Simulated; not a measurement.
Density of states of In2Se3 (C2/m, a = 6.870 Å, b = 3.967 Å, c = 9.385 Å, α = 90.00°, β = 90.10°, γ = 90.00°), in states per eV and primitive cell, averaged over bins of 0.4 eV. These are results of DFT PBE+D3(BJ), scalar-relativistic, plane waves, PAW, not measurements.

Plane waves to 420 eV, a k mesh through Γ of 10×10×4 on the computed 5-atom cell and Gaussian smearing (0.10 eV); no spin polarisation.

The cell is relaxed at this level. The states (both spins) are summed by tetrahedra on a 15×15×6 mesh at the self-consistent density. Energies are bin centres; the table starts no lower than −8 eV and ends at 6 eV, or lower where the solved bands end.

It is a metal at this level.

```tsv
E − E_F (eV)	total	Se 4p	In 5p	In 5s	Se 4s
-5.95	1.16	0.60	0.02	0.51	0.02
-5.55	2.78	1.37	0.08	1.19	0.12
-5.15	3.65	1.72	0.15	1.49	0.26
-4.75	1.12	0.51	0.03	0.43	0.13
-4.35	1.25	0.69	0.25	0.20	0.10
-3.95	2.35	1.43	0.61	0.18	0.11
-3.55	1.46	0.94	0.36	0.10	0.05
-3.15	2.06	1.43	0.51	0.06	0.04
-2.75	3.20	2.34	0.70	0.06	0.06
-2.35	4.07	3.04	0.78	0.11	0.09
-1.95	3.96	3.12	0.61	0.09	0.09
-1.55	4.78	3.91	0.66	0.08	0.07
-1.15	4.20	3.60	0.44	0.04	0.05
-0.75	4.85	4.45	0.26	0.02	0.04
-0.35	3.77	3.57	0.10	0.01	0.03
0.05	0.50	0.38	0.03	0.06	0.01
0.45	0.49	0.19	0.09	0.18	0.01
0.85	0.74	0.30	0.13	0.27	0.01
1.25	0.98	0.41	0.16	0.36	0.02
1.65	1.37	0.60	0.20	0.51	0.03
2.05	1.17	0.52	0.15	0.43	0.04
2.45	2.43	1.08	0.21	0.99	0.06
2.85	2.68	1.20	0.18	1.10	0.07
3.25	0.14	0.01	0.08	0.01	0.03
3.65	0.72	0.09	0.43	0.02	0.12
4.05	1.56	0.22	0.93	0.06	0.21
4.45	2.35	0.37	1.41	0.05	0.25
4.85	2.62	0.39	1.62	0.05	0.18
5.25	3.46	0.46	1.90	0.07	0.15
5.65	4.40	0.64	1.97	0.09	0.11
```

The columns after the total are the main Löwdin projections on the occupied valence shells of the potentials; 1 other is left out. The rest of the total lies in those, in shells that are empty in the free atom, which aren't projected, and between the atoms.

Whether In2Se3 exists in this form wasn't checked. Closed-shell ions balance this formula, so the missing gap can be the error of a semilocal functional.

A run of the PBE+D3(BJ) single point behind this (5 atoms in its input) took 5.7 min of wall time on one thread of Arm Neoverse V1. Launch command: `dft run input.yaml --threads 1 --pin off --max-ram 2560MiB --backend cpu --events-out ev --progress --plain --runs-dir out`. The host was shared with other jobs. The program was a development build.
